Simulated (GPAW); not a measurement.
Crystal: AlCo.

```
Co Al
1.0
     2.81940    0.00000    0.00000
     0.00000    2.81940    0.00000
     0.00000    0.00000    2.81940
Co Al
1 1
Direct
  0.50000 0.50000 0.50000
  0.00000 0.00000 0.00000
```

The cell is a database's computed one.

Base run:

```yaml
Program: GPAW 26.7.0
Functional: PBEsol
Potentials_or_basis: PAW data sets generated in the run's folder for this functional
Cutoff: 600 eV
Basis: pw
k_mesh: 9 × 9 × 9
Occupations: fermi-dirac, width 0.05 eV
Spin: collinear spin, ferromagnetic start
Starting_moments: "[2.0, 0.0] μB"
Hubbard_terms: Co d U = 4 eV
```

Its results: pressure 5.9 GPa; net moment 0.62 μB per cell; site moments Co +0.87; Al -0.07 μB.

Task: The run is repeated on the same cell with these changes: hubbard terms from Co d U = 4 eV to Co d U = 8 eV. What comes out?

Result: Pressure 32.7 GPa; net moment 1.59 μB per cell; site moments Co +1.73; Al -0.07 μB.

Caveats: the U is typed as a test and isn't derived for this compound; the pressure on the cell as given is tens of GPa (some runs).

Not every run made on this cell is shown here.

Timing: of two timed runs behind this (PBEsol+U band structure; inputs of 2 atoms), the shorter took 42 s of wall time and the longer 45 s, on one thread of Arm Neoverse V1. The hosts were shared with other jobs.
